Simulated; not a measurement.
## What DFT gives for WO₃

```
CELL_PARAMETERS angstrom
5.55800 0.00000 0.00000
0.00000 5.55800 0.00000
0.00000 0.00000 3.74500
ATOMIC_POSITIONS crystal
O 0.25000 0.25000 0.47800
O 0.75000 0.75000 0.52200
W 0.25000 0.25000 0.92710
W 0.75000 0.75000 0.07290
O 0.00000 0.00000 0.00000
O 0.50000 0.00000 0.00000
O 0.50000 0.50000 0.00000
O 0.00000 0.50000 0.00000
```

Single point with r2SCAN, collinear spin. Cutoff 500 eV, PAW datasets, 3×3×5 (shifted by 0.5, 0.5, 0.5 steps) k mesh, fermi-dirac filling (width 0.1 eV).

The state carries no moments; the state need not be the lowest.

**Question.** Where is the largest force?

**Answer.** The largest is on W3 (and as large on other atoms): 3.91 eV/Å, components (0.00, 0.00, 3.91). It makes 180° with the line to a nearest neighbour, O1 at 1.68 Å, pointing away from it.

**Question.** Is the cell too large or too small?

**Answer.** The pressure is -7.6 GPa (compression positive), so with the atoms held at these fractions the cell would first shrink; the forces are large, so a full relaxation may end otherwise. The principal stresses -23.9, -23.9, 25.0 GPa differ, so its shape would change too.

**Question.** What do density and ELF say about some of the short contacts?

**Answer.** O–W at 1.68 Å: least valence density 1.90 e/Å³ and ELF 0.35 there. These are pseudo-fields; inside the PAW spheres they differ from the all-electron ones.

**Question.** Metal or insulator? Give the gap.

**Answer.** The gap is 0.66 eV, indirect or between spins (the least direct gap found is 0.68 eV).

**Question.** What is the formation energy?

**Answer.** -2.15 eV an atom against the elements' usual phases (free molecules for gases, crystals otherwise, with no correction for O₂ or N₂), so it is bound against them; other compounds may still compete. Relaxing would lower it.

Caveats: no spin-orbit coupling, which can shift this gap by tenths of an eV; forces this large suggest misplaced atoms in the database entry; atoms or cell far from equilibrium; the mesh misses a band edge that the path finds.

Cost: the run behind this (8 atoms in its input) took 2.2 min on one thread (processor not recorded). The program was a development build.
